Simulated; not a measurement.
Crystal: HgTe.

```
CELL_PARAMETERS angstrom
4.65544 0.00000 0.00000
-2.32772 4.03173 0.00000
0.00000 0.00000 10.42319
ATOMIC_POSITIONS crystal
Hg 0.68386 0.00000 0.33333
Hg 0.00000 0.68386 0.66667
Hg 0.31614 0.31614 0.00000
Te 0.51443 0.00000 0.83333
Te 0.00000 0.51443 0.16667
Te 0.48557 0.48557 0.50000
```

Measurements of this composition are mostly on another form, of space group No. 216.

```yaml
Program: an electronic-structure code
Task: relaxation of cell and atoms
Functional: PBE
Potentials_or_basis: built-in PAW
Cutoff: "420 eV (not typed: the program's choice for these potentials)"
k_mesh: 7 × 7 × 3
Occupations: fermi-dirac, width 0.05 eV
Spin: no spin polarisation
```

At the start: volume 32.61 Å³/atom.

Problem. Where does the relaxation end?

Solution. It ends after 5 steps and the volume is 33.56 Å³/atom (+2.9 %); space group P3_121 (No. 152, to 0.05 Å).

The path:
```tsv
step	energy change (eV)	largest force (eV/Å)	volume (Å³)
1	0.0000	0.1457	195.64
2	-0.0102	0.1010	204.34
3	-0.0177	0.0101	201.52
4	-0.0181	0.0035	201.37
5	-0.0192	0.0035	201.37
```

Final structure:
```cif
data_structure
_symmetry_space_group_name_H-M 'P 1'
_symmetry_Int_Tables_number 1
_cell_length_a 4.7250
_cell_length_b 4.7250
_cell_length_c 10.4151
_cell_angle_alpha 90.000
_cell_angle_beta 90.000
_cell_angle_gamma 120.000
_cell_volume 201.37
loop_
_atom_site_label
_atom_site_type_symbol
_atom_site_fract_x
_atom_site_fract_y
_atom_site_fract_z
_atom_site_occupancy
Hg1 Hg 0.68107 0.00000 0.33333 1
Hg2 Hg 0.00000 0.68107 0.66667 1
Hg3 Hg 0.31893 0.31893 0.00000 1
Te1 Te 0.51353 0.00000 0.83333 1
Te2 Te 0.00000 0.51353 0.16667 1
Te3 Te 0.48647 0.48647 0.50000 1
```

Caveat: the plane-wave basis is chosen anew once the cell has moved, so the energies of steps on either side of that aren't comparable.

Timing: a run of the PBE cell relaxation behind this (6 atoms in its input) needed 60 s (wall time) on one thread of Intel Xeon at 2.3 GHz, with a peak memory of 0.55 GiB. Command: `dft run input.yaml --threads 1 --pin off --max-ram 3584MiB --backend cpu --events-out ev --progress --plain --runs-dir out`. The host was shared, so the time is rough. The program was a development build.
